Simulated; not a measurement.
# Fixed-spin-moment curve of LuFeC₂ (Amm2)

The source of the geometry is a structure from the Materials Project; atoms and cell stay fixed.

Functional, mesh and filling: LDA, 7×7×7 k mesh, Fermi–Dirac smearing of 0.08 eV. PAW means the program on its default frozen-core files; LAPW is all-electron LAPW. Site moments are integrated in spheres about the atoms, whose radii differ between the methods.

Input of the first run:

```yaml
crystal:
  lattice:
    - [3.45355062, 0.0, 0.0]
    - [0.0, 2.248762945, 2.956384415]
    - [0.0, -2.248762945, 2.956384415]
  atoms:
    - { symbol: Lu, position: [0.0, 0.99224576, 0.99224576] }
    - { symbol: Fe, position: [0.5, 0.39129073, 0.39129073], spin: 3.0 }
    - { symbol: C, position: [0.5, 0.8572814, 0.54418194] }
    - { symbol: C, position: [0.5, 0.54418194, 0.8572814] }
magnetization:
  spin_polarized: true
kpoints:
  mp_grid: { grid: [7, 7, 7] }
scf:
  occupations: { method: fermi_dirac, width: 0.08 }
  lower_state_search: "off"
hamiltonian:
  xc: lda
  pseudopotentials: { kind: paw }
output:
  forces: true
  stress: true
  eigenvalues: true
  populations: true
  dos: { projected: true, de: 0.1, e_range: [-8, 5] }
  write_density: true
  write_potential: true
  elf: true
  volumetric_format: npy
```

Command: `dft run input.yaml --threads 2 --pin off --max-ram 6144MiB --backend cpu --events-out ev --progress --plain --runs-dir out`

The input for «total moment held at 0.36 μB» by PAW differs from it in these lines, output keys apart:

```diff
-    - { symbol: Fe, position: [0.5, 0.39129073, 0.39129073], spin: 3.0 }
+    - { symbol: Fe, position: [0.5, 0.39129073, 0.39129073], spin: 0.36 }
+  initial_magnetization: 0.36
+  spin_locking: { lock_magnetization: hard }
```

The input for «total moment held at 0.97 μB» by LAPW differs from it in these lines, output keys apart:

```diff
-    - { symbol: Fe, position: [0.5, 0.39129073, 0.39129073], spin: 3.0 }
+    - { symbol: Fe, position: [0.5, 0.39129073, 0.39129073], spin: 0.97 }
+  initial_magnetization: 0.97
+  spin_locking: { lock_magnetization: hard }
-  pseudopotentials: { kind: paw }
+  pseudopotentials: { kind: all_electron, lapw: { basis_error: 0.001 } }
```

Each run fixes M = N↑ − N↓ with two Fermi levels; the holding field B = (E_F↑ − E_F↓)/2μB is the slope of the free energy against M over μB. Energies count from each method's free run. The held moment starts on the atoms that carry the free run's moments.

Q: Does the cell keep a net moment when the moments are free, and how does its energy change with a held moment?

A: The free run ends with M = 0.72 μB per cell. 
```tsv
M (μB/cell)	ΔF PAW (meV/cell)	ΔF LAPW (meV/cell)	B, PAW (T)	largest site moment, PAW (μB)	pressure, PAW (GPa)
0.00	+7.9	–	–	0.00	-12.1
0.18	+6.8	–	-198	0.17	-12.1
0.36	+4.2	–	-287	0.33	-12.0
0.50	+1.9	+1.9	-255	0.46	-11.8
0.61	+0.6	–	-165	0.55	-11.7
0.79	+0.3	–	+154	0.71	-11.4
0.86	+1.3	+1.4	+355	0.77	-11.3
0.97	+4.8	+4.8	+742	0.86	-11.1
```

Against an unpolarised PAW run, spin polarisation gains 2.0 meV per atom; the pressure goes from -12.1 to -11.6 GPa, the usual magnetovolume effect: the magnetic state wants the larger volume.

Separate runs put a uniform field on the spins (g = 2):

```csv
field (T),M PAW (μB/cell),M LAPW (μB/cell)
300,0.842,0.841
600,0.932,–
```

The rows needn't lie on one branch: at M = 0 the run is unmagnetised, so slopes across such rows needn't follow B.

The PAW files were made with PBE; the program remakes their cores once for the run's functional and then keeps them frozen. The runs typed with the search for lower states off end where their start leads. Spin–orbit coupling is left out although heavy atoms are present. These are results for the start and cell typed. The real compound can order otherwise, in a larger cell, or not at all, since semilocal functionals without spin fluctuations often overstate magnetism; near a collapse of the moment, mesh and smearing move it by tens of per cent.

Time and hardware: 17 timed runs behind this (inputs of 4 atoms) took 6.7 s to 4.5 min of wall time each (median 20 s), on 2 threads of Arm Neoverse V2. The hosts were shared, so the times are rough. The program was a development build.
